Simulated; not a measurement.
**Calculated field gradients at the nuclei for YPH₄O₆**

The cell is a Materials Project structure (computed, not necessarily an observed phase), atoms as given.

Space group C2/c (No. 15); a = 6.2492, b = 15.0481, c = 5.6122 Å, β = 115.36°.

| site | Wyckoff | site symmetry | x | y | z |
| --- | --- | --- | --- | --- | --- |
| Y | 4e | 2 | 0.5000 | 0.6720 | 0.2500 |
| H3 | 8f | 1 | 0.2368 | 0.0839 | 0.7549 |
| H7 | 8f | 1 | 0.2401 | 0.0024 | 0.5730 |
| P | 4e | 2 | 0.5000 | 0.1677 | 0.2500 |
| O13 | 8f | 1 | 0.7209 | 0.1113 | 0.4223 |
| O17 | 8f | 1 | 0.5883 | 0.2264 | 0.0824 |
| O21 | 8f | 1 | 0.2095 | 0.0672 | 0.5726 |

One atom of each set is listed; the run and its k-mesh use a cell of 24 atoms with edges of 8.15, 8.15, 5.61 Å.

Method: Kohn–Sham DFT, PBE, plane waves and PAW, scalar-relativistic, 420 eV cutoff, Γ-centred 5×5×5 k-points, Fermi–Dirac smearing 0.02 eV.

C_Q = eQV_zz/h, which is 24.18 MHz for Q = 1 b and V_zz = 10²¹ V/m²; η = (V_xx − V_yy)/V_zz. ν_Q = 3|C_Q|/[2I(2I − 1)].

H-2: I = 1, Q = 2.858 mb; 17O: I = 5/2, Q = -25.58 mb. Quadrupole moments are those of Pyykkö's year-2017 table.

(1) Give the quadrupolar parameters of the distinct sites.

## Answers

(1) 

```tsv
site	atoms	first shell	C_Q (MHz)	η	ν_Q (MHz)
H3	4	1 O at 0.99 Å; also 1 O at 1.76 Å	0.212	0.16	0.318
H7	4	1 O at 0.99 Å; also 1 O at 1.73 Å	0.212	0.16	0.318
O13	4	1 P at 1.55 Å; also 2 H at 1.73–1.76 Å, 1 Y at 2.50 Å	-4.94	0.22	0.741
O17	4	1 P at 1.55 Å, 2 Y at 2.29–2.47 Å	-5.14	0.27	0.771
O21	4	2 H at 0.99 Å, angle 107°; also 1 Y at 2.33 Å	8.74	0.67	1.31
```

At H3 and H7 V_zz points along its bond to O (within 2°) in each case. At O13 V_zz points along its bond to P (within 3°). At O17 V_zz points along its shortest bond, to P (within 2°).

Y, P have no stable isotope with a ground-state quadrupole moment in the table, so these sites are left out.

The largest force is 0.3 eV/Å, so the atoms aren't at the calculated equilibrium and relaxing them would move these values. Without spin–orbit coupling (the program notes it for Y) the gradients can shift by some per cent, and by up to a factor of two, as the program warns. The lattice is static: at room temperature water may turn and average the couplings of its hydrogen.

Hardware: 1 thread of Intel Xeon 6975P-C (Granite Rapids) (x86_64; 16 cores open to the job, memory cap 2.5 GiB, no GPU), a shared host with a load of 0.6 a core. Wall time 37 s, CPU time 38 s, peak memory 0.91 GiB.
